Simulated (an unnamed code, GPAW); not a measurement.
# SrGaSiH with GLLB-SC from a Python script

These are simulated results from GPAW 26.7.0, not measurements. The cell began as a measured structure and was relaxed with r2SCAN in plane waves (unnamed code). All runs are without spin polarisation.

The symmetry is P3m1 (No. 156, trigonal); conventional cell a = 4.166 Å, c = 4.979 Å, 18.71 Å³ an atom. Sr is surrounded by 3 H at 2.46 Å and 6 Si at 3.28–3.65 Å; Ga is surrounded by 1 H at 1.74 Å and 3 Si at 2.46 Å; Si is surrounded by 3 Ga at 2.46 Å and 6 Sr at 3.28–3.65 Å; H is surrounded by 1 Ga at 1.74 Å and 3 Sr at 2.46 Å.

GLLB-SC is a model potential. Its fundamental gap is the Kohn-Sham gap plus a derivative discontinuity, which the script evaluates at the band edges among the listed k points. Its total energy isn't variational and serves nothing here.

The script, run.py:

```python
import json
from ase import Atoms
from gpaw import GPAW, PW, FermiDirac

atoms = Atoms(['Sr', 'Ga', 'Si', 'H'],
              cell=[[4.166319, 0.0, 0.0], [-2.08316, 3.608138, -0.0], [0.0, -0.0, 4.978564]],
              scaled_positions=[[-0.0, -0.0, -0.000116], [0.666667, 0.333333, 0.550037], [0.333333, 0.666667, 0.447531], [0.666667, 0.333333, 0.899448]],
              pbc=True)
calc = GPAW(mode=PW(400), xc='GLLBSC', kpts={'size': (6, 6, 4), 'gamma': True},
            occupations=FermiDirac(0.02), maxiter=100, legacy_gpaw=True, txt='gpaw.txt')
atoms.calc = calc
res = {'energy': atoms.get_potential_energy(force_consistent=True)}
res['electrons'] = calc.get_number_of_electrons()
res['k'] = calc.get_ibz_k_points().tolist()
res['levels'] = [calc.get_eigenvalues(kpt=i).tolist() for i in range(len(res['k']))]
points = [[0.0, 0.0, 0.0], [0.5, 0.0, 0.0], [0.333333, 0.333333, 0.0], [0.0, 0.0, 0.5], [0.5, 0.0, 0.5], [0.333333, 0.333333, 0.5], [-0.020833, 0.007812, -0.5], [0.0, 0.5, 0.0]]
bands = calc.fixed_density(kpts=points, symmetry='off', nbands=round(res['electrons']) // 2 + 6, convergence={'bands': -2}, txt='bands.txt')
res['points'] = [bands.get_eigenvalues(kpt=i).tolist() for i in range(len(points))]
homo, lumo = bands.get_homo_lumo()
potential = calc.hamiltonian.xc.response.calculate_discontinuity_potential(homo, lumo)
res['discontinuity'] = bands.hamiltonian.xc.response.calculate_discontinuity(potential)
json.dump(res, open('results.json', 'w'))
print('free energy (eV):', round(res['energy'], 5))
```

Command: `python run.py`.

The log gpaw.txt, trimmed of paths, versions and times, then the last line on the terminal. An iter line gives the energy in eV and the logarithms of the changes of orbitals (plane waves alone) and density (c: converged):

```
___ ___ ___ _ _ _
 |   |   |_  | | | |

 | | | | | . | | | |

 |__ |  _|___|_____|  26.7.0
 |___|_|

Input parameters:
  kpts: {gamma: True,
         size: (6, 6, 4)}
  maxiter: 100
  mode: {ecut: 400.0,
         name: pw}
  occupations: {fixmagmom: False,
                name: fermi-dirac,
                width: 0.02}
  xc: GLLBSC

System changes: positions, numbers, cell, pbc, initial_charges, initial_magmoms

Initialize ...

species:
  Sr:
    name:    Strontium
    Z:       38.0
    valence: 10
    core:    28
    charge:  0.0  # [|e|]
    compensation charges:
      type: gauss
      rc: 0.40  # [Å]
      lmax: 2
    cutoffs:
      filter: 2.39  # [Å]
      core: 1.82  # [Å]
    projectors
    | kind |    occ | energy [eV] | rcut [Å] |

    |------|--------|-------------|----------|

    |   4s |  2.000 |     -40.757 |    1.291 |

    |   5s |  2.000 |      -5.012 |    1.291 |

    |   4p |  6.000 |     -22.709 |    1.291 |

    |    p |        |       4.502 |    1.291 |

    |    d |        |       0.000 |    1.254 |

    Using partial waves for Sr as LCAO basis

  Ga:
    name:    Gallium
    Z:       31.0
    valence: 3
    core:    28
    charge:  0.0  # [|e|]
    compensation charges:
      type: gauss
      rc: 0.37  # [Å]
      lmax: 2
    cutoffs:
      filter: 2.06  # [Å]
      core: 4.02  # [Å]
    projectors
    | kind |    occ | energy [eV] | rcut [Å] |

    |------|--------|-------------|----------|

    |   4s |  2.000 |      -9.380 |    1.164 |

    |   4p |  1.000 |      -3.146 |    1.164 |

    |    s |        |      17.831 |    1.164 |

    |    p |        |      24.065 |    1.164 |

    |    d |        |       0.000 |    1.164 |

    Using partial waves for Ga as LCAO basis

  Si:
    name:    Silicon
    Z:       14.0
    valence: 4
    core:    10
    charge:  0.0  # [|e|]
    compensation charges:
      type: gauss
      rc: 0.33  # [Å]
      lmax: 2
    cutoffs:
      filter: 1.86  # [Å]
      core: 2.06  # [Å]
    projectors
    | kind |    occ | energy [eV] | rcut [Å] |

    |------|--------|-------------|----------|

    |   3s |  2.000 |     -12.033 |    1.058 |

    |   3p |  2.000 |      -5.571 |    1.058 |

    |    s |        |      15.179 |    1.058 |

    |    p |        |      21.640 |    1.058 |

    |    d |        |       0.000 |    1.058 |

    Using partial waves for Si as LCAO basis

  H:
    name:    Hydrogen
    Z:       1.0
    valence: 1
    core:    0
    charge:  0.0  # [|e|]
    compensation charges:
      type: gauss
      rc: 0.15  # [Å]
      lmax: 2
    cutoffs:
      filter: 0.85  # [Å]
      core: 0.53  # [Å]
    projectors
    | kind |    occ | energy [eV] | rcut [Å] |

    |------|--------|-------------|----------|

    |   1s |  1.000 |     -10.450 |    0.476 |

    |    s |        |      16.761 |    0.476 |

    |    p |        |       0.000 |    0.476 |

    Using partial waves for H as LCAO basis

Reference energy: -147170.978647  # eV

Spin-paired calculation

Convergence criteria:
 Maximum [total energy] change in last 3 cyles: 0.0005 eV / valence electron
 Maximum integral of absolute [dens]ity change: 0.0001 electrons / valence electron
 Maximum integral of absolute [eigenst]ate change: 4e-08 eV^2 / valence electron
 Maximum number of scf [iter]ations: 100
 (Square brackets indicate name in SCF output, whereas a 'c' in
 the SCF output indicates the quantity has converged.)

Symmetries present (total): 1

  ( 1  0  0)
  ( 0  1  0)
  ( 0  0  1)

144 k-points: 6 x 6 x 4 Monkhorst-Pack grid + [1/12,1/12,1/8]
76 k-points in the irreducible part of the Brillouin zone
       k-points in crystal coordinates                weights
   0:     0.00000000    0.00000000    0.00000000          1/144
   1:     0.00000000    0.00000000    0.25000000          2/144
   2:     0.00000000    0.00000000    0.50000000          1/144
   3:     0.00000000    0.16666667   -0.25000000          2/144
   4:     0.00000000    0.16666667    0.00000000          2/144
   5:     0.00000000    0.16666667    0.25000000          2/144
   6:     0.00000000    0.16666667    0.50000000          2/144
   7:     0.00000000    0.33333333   -0.25000000          2/144
   8:     0.00000000    0.33333333    0.00000000          2/144
   9:     0.00000000    0.33333333    0.25000000          2/144
          ...
  75:     0.50000000    0.50000000    0.50000000          1/144

Wave functions: Plane wave expansion
  Cutoff energy: 400.000 eV
  Number of coefficients (min, max): 1341, 1376
  Pulay-stress correction: 0.000000 eV/Ang^3 (de/decut=0.000000)
  Using FFTW library
  ScaLapack parameters: grid=1x1, blocksize=None
  Wavefunction extrapolation:
    Improved wavefunction reuse through dual PAW basis

Occupation numbers: Fermi-Dirac:
  width: 0.0200  # eV

Eigensolver
   Davidson(niter=2)

Densities:
  Coarse grid: 20*20*24 grid
  Fine grid: 40*40*48 grid
  Total Charge: 0.000000

Density mixing:
  Method: separate
  Backend: msr1
  Linear mixing parameter: 0.05
  old densities: 10
  Width of damping distribution: 1.1
  Damping of long wavelength oscillations: 20

Hamiltonian:
  XC and Coulomb potentials evaluated on a 40*40*48 grid
  Using the GLLBSC Exchange-Correlation functional
  External potential:
    NoExternalPotential

XC parameters: GLLBSC functional being used consists of
  -----------------------------------------------------------------------
  | Weight | Module     | Description                                   |

  -----------------------------------------------------------------------
  |  1.000 | SCREENING  | GGA_X_PBE_SOL with 2 nearest neighbor stencil |

  |  1.000 | RESPONSE   | eps=0.0500 eV                                 |

  |  1.000 | XC         | GGA_C_PBE_SOL with 2 nearest neighbor stencil |

  -----------------------------------------------------------------------

Total number of cores used: 1

Number of atoms: 4
Number of atomic orbitals: 14
Number of bands in calculation: 14
Number of valence electrons: 18
Bands to converge: occupied

... initialized

Initializing position-dependent things.

Density initialized from atomic densities
Creating initial wave functions:
  14 bands from LCAO basis set
Positions:
   0 Sr     0.000000    0.000000   -0.000578    ( 0.0000,  0.0000,  0.0000)
   1 Ga     2.083161    1.202711    2.738394    ( 0.0000,  0.0000,  0.0000)
   2 Si    -0.000002    2.405427    2.228062    ( 0.0000,  0.0000,  0.0000)
   3 H      2.083161    1.202711    4.477959    ( 0.0000,  0.0000,  0.0000)

Unit cell:
           periodic     x           y           z      points  spacing
  1. axis:    yes    4.166319    0.000000    0.000000    20     0.1804
  2. axis:    yes   -2.083160    3.608138   -0.000000    20     0.1804
  3. axis:    yes    0.000000   -0.000000    4.978564    24     0.2074

  Lengths:   4.166319   4.166319   4.978564
  Angles:   90.000000  90.000000 120.000007

Effective grid spacing dv^(1/3) = 0.1983

iter:   1   -17.413425
iter:   2   -16.816050   -0.88  -0.95
iter:   3   -16.711833   -2.09  -0.96
iter:   4   -16.201118   -1.52  -1.09
iter:   5   -16.189076   -2.78  -1.40
iter:   6   -16.093014   -2.55  -1.55
iter:   7   -16.088363   -3.31  -1.83
iter:   8   -16.071045   -3.43  -1.77
iter:   9   -16.072726   -4.34  -1.90
iter:  10   -16.055293   -3.98  -1.92
iter:  11   -16.026387   -3.52  -2.08
iter:  12   -16.018797   -4.61  -2.77
iter:  13   -16.013958   -5.51  -3.06
iter:  14   -16.014177c  -6.33  -3.36
iter:  15   -16.012935c  -6.40  -3.72
iter:  16   -16.012862c  -7.85c -4.59c

Converged after 16 iterations.

Energy contributions relative to reference atoms: (reference = -147170.978647)

Kinetic:        +41.934228
Potential:      -34.028686
External:        +0.000000
XC:             -23.645599
Entropy (-ST):   -0.000000
Local:           -0.272805
SIC:             +0.000000
--------------------------
Free energy:    -16.012862
Extrapolated:   -16.012862

GLLBSC response reference energy: 5.19343 eV (from HOMO)

Showing only first 2 kpts
 Kpt  Band  Eigenvalues  Occupancy
  0     7      4.82040    2.00000
  0     8      4.82044    2.00000
  0     9      6.48563    0.00000
  0    10      8.71817    0.00000

  1     7      4.98737    2.00000
  1     8      4.98741    2.00000
  1     9      6.78946    0.00000
  1    10      7.97599    0.00000

Fermi level: 5.65807

Gap: 0.858 eV
Transition (v -> c):
  (s=0, k=2, n=8, [0.00, 0.00, 0.50]) -> (s=0, k=73, n=9, [0.50, 0.50, 0.00])
Direct/indirect transitions are different
Direct gap: 1.491 eV
Transition at: (s=0, k=73, n=8, [0.50, 0.50, 0.00])

free energy (eV): -16.01286
```

The gap in the log is over the mesh alone; results.json adds the listed points. GLLB-SC gives a gap of 1.25 eV (0.846 eV Kohn-Sham over the listed points plus 0.405 eV discontinuity). On the same cell, plane-wave PBE (unnamed code, 12×12×6 k points and the special points) gives a gap of 0.47 eV and r2SCAN a gap of 0.69 eV; on shared hosts these took about 18 and 37 core-seconds on the 4-atom cell. Semilocal gaps usually lie below measured ones.
